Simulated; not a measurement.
Structure search for MoPt₂

Method: DFT PBE, scalar-relativistic, plane waves, PAW. Settings: cutoff 420 eV, Γ-centred meshes spaced at most about 0.3 Å⁻¹, and about 0.25 Å⁻¹ or finer for metals (2π included), Gaussian smearing. No spin polarisation.

Formation energies are uncorrected and refer to the elements' standard structures at the same level.

All energies are static (0 K, no zero-point motion). The comparison covers the computed candidates alone. These runs have no spin–orbit coupling, which can matter for Pt.

Invented guesses and database cells were relaxed alike, and ends that match in structure were merged. ΔE counts from the first row. Coordination counts all near atoms (those within 1.25 times the shortest distance at each site; a slash parts the counts of unlike sites). The ends were matched against large subsets of the Crystallography Open Database and the Materials Project, so a missing match doesn't prove that a structure is unreported.

```json
{"#": "1", "reached from": "a cell as deposited in COD", "type and space group": "Immm (No. 71)", "atoms": "3", "Å³/atom": "15.4", "coordination": "Mo 12, Pt 12", "ΔE (meV/atom)": "0", "gap on mesh (eV)": "0.00", "in databases": "COD"}
{"#": "2", "reached from": "LaCu2 type (P6/mmm)", "type and space group": "P6/mmm (No. 191)", "atoms": "3", "Å³/atom": "15.6", "coordination": "Mo 14, Pt 11", "ΔE (meV/atom)": "176", "gap on mesh (eV)": "0.00", "in databases": "no match"}
{"#": "3", "reached from": "CaCl2 type (Pnnm), changed on relaxing", "type and space group": "Immm (No. 71)", "atoms": "3", "Å³/atom": "16.1", "coordination": "Mo 10, Pt 11", "ΔE (meV/atom)": "273", "gap on mesh (eV)": "0.00", "in databases": "no match"}
{"#": "4", "reached from": "Cu2Sb type (P4/nmm)", "type and space group": "Cu2Sb, P4/nmm (No. 129)", "atoms": "6", "Å³/atom": "16.4", "coordination": "Mo 9, Pt 9/12", "ΔE (meV/atom)": "323", "gap on mesh (eV)": "0.00", "in databases": "no match"}
```

The lowest: Space group Immm (No. 71), orthorhombic, a = 2.779 Å, b = 3.974 Å, c = 8.360 Å. Around Mo lie 2 Mo at 2.78 Å and 10 Pt at 2.78–2.82 Å; Pt has 7 Pt at 2.73–2.83 Å and 5 Mo at 2.78–2.82 Å. Its energy over the elements is −0.37 eV/atom. It is a structure that the Crystallography Open Database (COD) lists.

```cif
data_structure
_symmetry_space_group_name_H-M 'P 1'
_symmetry_Int_Tables_number 1
_cell_length_a 4.8323
_cell_length_b 4.8323
_cell_length_c 4.8323
_cell_angle_alpha 146.581
_cell_angle_beta 131.439
_cell_angle_gamma 60.233
_cell_volume 46.16
loop_
_atom_site_label
_atom_site_type_symbol
_atom_site_fract_x
_atom_site_fract_y
_atom_site_fract_z
_atom_site_occupancy
Mo1 Mo 0.00000 0.00000 0.00000 1
Pt1 Pt 0.33682 0.33682 0.00000 1
Pt2 Pt 0.66318 0.66318 0.00000 1
```

The second: Space group P6/mmm (No. 191), hexagonal, a = 4.484 Å, c = 2.693 Å. Mo has 2 Mo at 2.69 Å and 12 Pt at 2.92 Å; Pt has 5 Pt at 2.59–2.69 Å and 6 Mo at 2.92 Å. Counting all near atoms, the first has Mo 12, Pt 12 and the second has Mo 14, Pt 11. Cells relaxed within their symmetry can be saddle points.

```xyz
3
Lattice="4.4837 0.0000 0.0000 -2.2419 3.8830 0.0000 0.0000 0.0000 2.6931" Properties=species:S:1:pos:R:3 pbc="T T T"
Mo    0.0000    0.0000    0.0000
Pt    0.0000    2.5887    1.3466
Pt    2.2419    1.2943    1.3466
```

Some types were kept out of the candidates beforehand, so the set may lack a known form.
